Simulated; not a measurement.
## InGa₃N₄: enthalpy against pressure

InGa₃N₄, P3m1, a = 3.264 Å, c = 10.713 Å. The structure is a Materials Project entry; whether it is the stable form wasn't checked. The program: PBEsol, PAW, 420 eV, Γ-centred 12×12×4 mesh on 8 atoms, Gaussian smearing 0.02 eV; no spin polarisation. Cell and atoms are relaxed at each pressure, and no other structure is tried, so the rows at high pressure may lie past a change of phase. y is the enthalpy over the state at zero pressure; there V0 = 12.356 Å³/atom. The pressures are the targets, met within 0.02 GPa.

| P (GPa) | y (eV/atom) |
| --- | --- |
| -1.0 | -0.0774 |
| 0.0 | 0.0000 |
| 1.0 | 0.0769 |
| 4.0 | 0.3050 |
| 12.0 | ? |
| 25.0 | 1.8131 |

Problem. Fit y = c1 P + c2 P² + c3 P³ to the other rows, say what c1 and c2 mean, and predict the missing value.

Solution. Least squares on the rows shown. y = 0.077153 P − 0.00023360 P² + 1.9378×10⁻⁶ P³. Since dH/dP = V, c1 is V0: 0.077153 eV/GPa × 160.2 = 12.360 Å³ against 12.356; c2 = −V0/(2B0) gives B0 = 165 GPa, where a Birch–Murnaghan fit to the volumes of the same runs (not shown) gives 170 GPa. At P = 12.0 the fit asked for gives 0.8955 eV/atom. The run gave 0.8961 eV/atom, so the fit is 0.0006 eV/atom too low, 0.032 % of the span of the series, against an rms of 0.00001 eV/atom on the fitted rows. With a term in P⁴ added, a fit to the same known rows (none to spare) predicts 0.8986 eV/atom, which misses by about as much or more on the other side: the known rows don't fix the higher terms.

Timing: 11 of the runs behind this (inputs of 8 atoms) needed 9.8 to 57 s of wall time each (median 19 s), on 2 to 4 threads of Arm Neoverse V1 or Intel Xeon 6975P-C (Granite Rapids). Of these: PBEsol cell relaxation, 57 s on 4 threads. Launch command of the longest: `dft run input.yaml --threads 4 --pin off --max-ram 9216MiB --backend cpu --events-out ev --progress --plain --runs-dir out`. The hosts were shared, so the times are rough. The program was a development build.
